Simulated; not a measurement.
SiC: from supercell energies to defect levels (Al on the Si site)

Method: DFT PBE, scalar-relativistic, plane waves, PAW. Settings: 420 eV cutoff, 3×3×3 k-mesh, Gaussian smearing of 0.01 eV, collinear spin in charge 0 alone.

Host crystal, relaxed:

```cif
data_structure
_symmetry_space_group_name_H-M 'P 1'
_symmetry_Int_Tables_number 1
_cell_length_a 3.0969
_cell_length_b 3.0969
_cell_length_c 3.0969
_cell_angle_alpha 60.000
_cell_angle_beta 60.000
_cell_angle_gamma 60.000
_cell_volume 21.00
loop_
_atom_site_label
_atom_site_type_symbol
_atom_site_fract_x
_atom_site_fract_y
_atom_site_fract_z
_atom_site_occupancy
Si1 Si 0.75000 0.75000 0.75000 1
C1 C 0.00000 0.00000 0.00000 1
```

The Al on the Si site was set at (0.750, 0.750, 0.750) of the host cell, in a supercell of 16 sites (168 Å³), relaxed at fixed cell in each charge q, from a start with the atoms near it displaced at random. The host's Kohn–Sham gap is 1.37 eV and its static dielectric constant 10.4 (mean). For each charge: the supercell's free energy over the neutral one with q electrons exchanged at the valence band top, F(q) − F(0) + qE_v; the image-charge term; and the term that aligns the potential far from the defect with the host's.

```csv
q,F(q) − F(0) + qE_v (eV),image charge (eV),alignment (eV)
0,0.000,0.000,0.000
-1,-0.062,0.363,0.159
```

Question: Add the terms and find the levels between neighbouring charges, ε(q/q′) = [A(q′) − A(q)]/(q − q′), with and without the two corrections.

Answer: A(q): 0.000 eV for 0, 0.460 eV for -1.
```json
{"level": "(0/-1)", "corrected (eV over E_v)": "0.46", "uncorrected (eV)": "-0.06"}
```

As a check, a point charge in a simple cubic cell of this volume has q²αe²/(2εL) = 0.356 q² eV (e² = 14.40 eV Å, α = 2.837, L = 5.52 Å); the shape of the real cell can change it somewhat. The term grows as q², so it pushes donor levels down and acceptor levels up. The program doubts the alignment for q = -1, so levels beside it are uncertain by about that term.

Question: Which of these charges is lowest with the Fermi level at the valence band top, at mid-gap and at the conduction band bottom?

Answer: The line A(q) + qE_F that lies lowest gives the charge: 0 at E_F = 0.00 eV, -1 at E_F = 0.69 eV, -1 at E_F = 1.37 eV. In charge 0 the cell has partly filled levels, from a carrier spread over the host's bands, a defect level that the small cell broadens into a band, or a degenerate defect level, so the levels beside it are doubtful. Charges beyond those computed could lie lower near the band edges.

Question: The neutral defect forms at 1.77 eV with atoms taken from and returned to the elements. What are the formation energies at those three Fermi levels, and what share of sites would hold the defect at 1200 K with E_F at mid-gap, if the host still stood at that temperature?

Answer: E_f = E_f(0) + A(q) + qE_F = 1.77, 1.54, 0.86 eV. In the dilute limit the share is exp(−E_f/k_BT) = exp(−1.542/0.1034) = 3.3×10⁻⁷, leaving out degeneracy and vibrational entropy. Both elements stand at their elemental potentials, a limit that the host or competing compounds often put out of reach. The small cell and the narrow Kohn–Sham gap leave errors of tenths of an eV or more, which change the share by orders of magnitude.

Cost: 3 runs of about 17 core-minutes in all, on AMD EPYC (Zen 3) (shared hosts).